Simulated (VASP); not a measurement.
# MgO: relaxation by Newton steps on RPA forces

MgO, P1 (no. 1), 2 atoms in the cell. PBE, RPA forces; PAW potentials Mg_GW, O_GW (PBE set).

DAMP_NEWTON: 0.5.

## Input

INCAR:
```
SYSTEM = MgO
ALGO     = RPAR           ! electronic algorithm
DAMP_NEWTON= 0.5          
EDIFF    = 1E-8           ! SCF threshold, eV
ENCUT    = 500            ! plane-wave cutoff, eV
GGA      = PE             ! functional
ISIF     = 0              ! what is computed and relaxed
ISMEAR   = 0              ! smearing method
LASPH    = .True.         ! aspherical terms in the spheres
LCHARG   = .False.        ! write CHGCAR
LFOCKSTD = .True.       
LREAL    = .False.        ! projectors in reciprocal space
LRPAFORCE= .True.       
LWAVE    = .False.        ! write WAVECAR
MAXMEM   = 3500         
NOMEGA   = 8              ! frequency points
PREC     = Accurate       ! precision mode
PRECFOCK = Normal       
SIGMA    = 0.05           ! smearing width, eV
```

KPOINTS:
```
k-points
0
Gamma
  2 2 2
```

POSCAR.step1:
```
MgO
1.0
    0.0000000000      2.0970013927      2.0970013927
    2.0970013927      0.0000000000      2.0970013927
    2.0970013927      2.0970013927      0.0000000000
Mg O
1 1
Direct
   -0.0111690000     -0.0083340000      0.0019910000
    0.5083620000      0.4891820000      0.5308490000
```

Commands (each step's output is kept before the next begins):
```
cat potpaw_PBE.64/Mg_GW/POTCAR potpaw_PBE.64/O_GW/POTCAR > POTCAR
cp POSCAR.step1 POSCAR
mpirun -np 4 vasp_std > vasp.out
cp CONTCAR POSCAR
rm WAVECAR CHG
mpirun -np 4 vasp_std > vasp.out
cp CONTCAR POSCAR
rm WAVECAR CHG
mpirun -np 4 vasp_std > vasp.out
cp CONTCAR POSCAR
rm WAVECAR CHG
mpirun -np 4 vasp_std > vasp.out
```

## Result

Largest RPA force by step (eV/Å):

| Step | Force |
|---|---|
| 1 | 0.73 |
| 2 | 0.321 |
| 3 | 0.134 |
| 4 | 0.055 |

VASP 6.6.1 took 703 s on 4 cores (Intel Xeon Platinum 8375C @ 2.90GHz (Ice Lake)), a shared host.
